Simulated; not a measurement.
# LaSF (P4/nmm): equation of state and elastic constants

An exercise on one series of results from a longer session: the logs are not shown, and one member is left open.

Program: an electronic-structure code. Level of theory: DFT r²SCAN, scalar-relativistic, plane waves, PAW. These are calculated values, not measurements.

1 further run of the same task is left out (it didn't finish).

**The starting structure**

It takes space group P4/nmm (No. 129, tetragonal). The conventional cell has a = 4.054 Å, b = 4.054 Å, c = 6.974 Å, α = 90.00°, β = 90.00°, γ = 90.00°. La (site symmetry 4mm) has 4 F at 2.58 Å and 5 S at 2.94 to 2.98 Å as nearest neighbours. Around S (site symmetry 4mm) lie 5 La at 2.94 to 2.98 Å. Around F (site symmetry -4m2) lie 4 La at 2.58 Å.

As a file:

```xyz
6
Lattice="4.0538 0.0000 0.0000 0.0000 4.0538 0.0000 0.0000 0.0000 6.9737" Properties=species:S:1:pos:R:3 pbc="T T T"
La    2.0269    0.0000    1.6032
La    0.0000    2.0269    5.3705
S     2.0269    0.0000    4.5443
S     0.0000    2.0269    2.4294
F     0.0000    0.0000    0.0000
F     2.0269    2.0269    0.0000
```

An earlier run at r²SCAN left this cell at 19.100 Å³/atom and 0.00 GPa (6×6×4 mesh).

Volume factors to run: 0.980, 1.020, 0.960, 1.040, 1.070.

The first run:

The input, input.yaml:

```yaml
crystal:
  lattice:
    - [4.0265939828, 0.0, 0.0]
    - [0.0, 4.0265939828, 0.0]
    - [0.0, 0.0, 6.9269151836]
  atoms:
    - { symbol: La, position: [0.5, 0.0, 0.2298950909] }
    - { symbol: La, position: [0.0, 0.5, 0.7701049091] }
    - { symbol: S, position: [0.5, 0.0, 0.6516369923] }
    - { symbol: S, position: [0.0, 0.5, 0.3483630077] }
    - { symbol: F, position: [0.0, 0.0, 0.0] }
    - { symbol: F, position: [0.5, 0.5, 0.0] }
basis:
  ecutwfc: 500
  ecutrho_ratio: 4
kpoints:
  mp_grid: { grid: [6, 6, 4] }
hamiltonian:
  xc: r2scan
scf:
  occupations: { method: gaussian, width: 0.05 }
output:
  forces: true
  stress: true
  eigenvalues: true
relax:
  f_tol: 0.01
  max_steps: 40
  cell: { stress_tol: 0.1, fix: [volume] }
```

Run with:

```
$ dft run input.yaml --threads 4 --pin off --max-ram 8192MiB --backend cpu --events-out ev --progress --plain --runs-dir out
```

Among the steps run: Scaling the volume by 0.980; Volume × 1.020; Volume × 0.960; Volume × 1.040; Volume × 1.070.

One of the session's tables, all rows but one given; the rest of the session is left out.

It belongs to the step «Energy and pressure against volume». 

| volume (Å³/atom) | energy (meV/atom) | pressure (GPa) | gap (eV) |
| --- | --- | --- | --- |
| 18.336 | 10.10 | 4.40 | 1.78 |
| 18.718 | ? | ? | ? |
| 19.100 | 0.00 | 0.00 | 1.87 |
| 19.482 | 2.28 | -1.88 | 1.91 |
| 19.864 | 8.77 | -3.55 | 1.94 |
| 20.437 | 25.50 | -5.75 | 1.98 |

Q: Estimate the row for volume (Å³/atom) = 18.718 from the others.

Worked estimate for «energy (meV/atom)». A straight line through the neighbours (18.336, 10.10) and (19.100, 0.00) gives 10.10 + (0.00 − 10.10) × (18.718 − 18.336) / (19.100 − 18.336) = 5.05; a parabola fitted to 3 rows on both sides gives 2.61.

As computed: energy (meV/atom): 2.43; pressure (GPa): 2.08; gap (eV): 1.83. In «energy (meV/atom)» the line misses by +2.62 and the parabola by +0.18.

Wall-clock times with 6 atoms in the input, where recorded: r2SCAN fixed-volume relaxation (5 runs), 9.6 to 20 s each; r2SCAN single point, 25 s; r2SCAN elastic-constant run, 3.6 min. They ran on 4 threads of Arm Neoverse V1. The times give a sense of scale, and aren't a controlled comparison. The hosts were shared with other jobs. The program was a development build.
